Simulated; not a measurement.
# CuCl

Level of theory: DFT, r²SCAN, scalar-relativistic, no spin polarisation; plane waves to 500 eV with PAW datasets, Γ-centred 12×12×12 mesh, 0.05 eV Gaussian smearing. The datasets are the program's generated set soft_2.

```yaml
crystal:
  lattice:
    - [0.00000, 2.67824, 2.67824]
    - [2.67824, 0.00000, 2.67824]
    - [2.67824, 2.67824, 0.00000]
  atoms:
    - { symbol: Cu, position: [0.00000, 0.00000, 0.00000] }
    - { symbol: Cl, position: [0.75000, 0.75000, 0.75000] }
```

The chain of runs began from a cell as deposited in COD, expanded in volume.

The cell is relaxed to zero pressure at this level.

Elastic constants come from the stress of slightly strained cells with relaxed atoms, in GPa, Voigt order xx, yy, zz, yz, xz, xy in the Cartesian frame of the vectors above.

```
64.1 53.4 53.4  0.0  0.0  0.0
53.4 64.1 53.4  0.0  0.0  0.0
53.4 53.4 64.1  0.0  0.0  0.0
 0.0  0.0  0.0 13.3  0.0  0.0
 0.0  0.0  0.0  0.0 13.3  0.0
 0.0  0.0  0.0  0.0  0.0 13.3
```

Work out the Voigt, Reuss and Hill moduli.

Voigt: K = (C11 + C22 + C33 + 2(C12 + C13 + C23))/9 = 57 GPa, G = (C11 + C22 + C33 − C12 − C13 − C23 + 3(C44 + C55 + C66))/15 = 10.1 GPa. Reuss, from the compliances S = C⁻¹: K = 57 GPa, G = 8.3 GPa. Hill means: K = 57 GPa, G = 9.2 GPa.

And Young's modulus, Poisson's ratio, Pugh's ratio and the anisotropy?

E = 9KG/(3K + G) = 26 GPa, ν = (3K − 2G)/(6K + 2G) = 0.42, K/G = 6.17 (over the 1.75 that Pugh's rule, made for metals, takes as the line between brittle and ductile), universal anisotropy index 5G_V/G_R + K_V/K_R − 6 = 1.1. The eigenvalues of C are 10.7, 10.7, 13.3, 13.3, 13.3, 171 GPa, all positive.

What sound velocities and Debye temperature follow for a polycrystal?

With a density of 4.278 g/cm³ (mean mass 49.5 u, 19.21 Å³/atom), K = 57.0 and G = 9.21 GPa from the unrounded constants, v_l = √((K + 4G/3)/ρ) = 4020 m/s and v_t = √(G/ρ) = 1470 m/s. The mean [(1/v_l³ + 2/v_t³)/3]^(−1/3) is 1670 m/s, and θ_D = (ħ/k_B)(6π²/V)^(1/3) v_m ≈ 190 K, with V the volume an atom. This is the low-temperature, elastic estimate.

For a cubic crystal three numbers say it all: C11 = 64.1, C12 = 53.4, C44 = 13.3 GPa. K = (C11 + 2C12)/3 = 57.0 GPa. The two shear moduli are C44 and C′ = (C11 − C12)/2 = 5.3 GPa, so Zener's ratio C44/C′ is 2.50: the crystal is stiffest along ⟨111⟩ and softest along ⟨100⟩. The Cauchy pressure C12 − C44 is 40 GPa; pair forces would make it zero if every atom sat on a centre of inversion, which isn't so here, so internal relaxation also enters.

The equation of state, an independent route, gives B0 = 57 GPa, against 57 GPa here.

Cost: 33 s on 4 threads of Intel(R) Xeon(R) 6975P-C (Granite Rapids) (shared host), peak memory 0.77 GiB.

